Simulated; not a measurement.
Runs of the program on BN. It takes space group P6_3/mmc (No. 194, hexagonal). Conventional cell: a = 2.498 Å, b = 2.498 Å, c = 6.636 Å, α = 90.00°, β = 90.00°, γ = 120.00°. Around N (site symmetry -6m2) lie 3 B at 1.44 Å. B (site symmetry -6m2) has 3 N at 1.44 Å as nearest neighbours.

```tsv
task	level	cutoff (eV)	basis error allowed	gap on the mesh (eV)	pressure (GPa)
single point	PBEsol	526	0.001 eV/atom	4.18	2.1
band structure	PBEsol	480	0.002 eV/atom	4.18	2.1
band structure	r2SCAN	480	0.002 eV/atom	4.84	(a)
band structure	LDA	483	0.002 eV/atom	4.09	-2.8
```

Alike in all rows: potentials or basis all-electron LAPW, scalar-relativistic; no spin polarisation; cell as given; k mesh 12 × 12 × 4; smearing fermi-dirac 0.05 eV.

Problem. Fill in the values left out.

Solution. (a) 1.1.

Caveats: this functional lacks dispersion, which binds the layers, so the pressure and a relaxed spacing across them are unreliable (some runs).

A k mesh can miss the band edges.

Cost: 4 timed runs behind this (inputs of 4 atoms) took 6.1 to 23 s of wall time each, on 2 threads of Intel Xeon 6975P-C (Granite Rapids) or Intel Xeon at 2.5 GHz (Skylake/Cascade Lake). The hosts were shared, and the program was a development build.
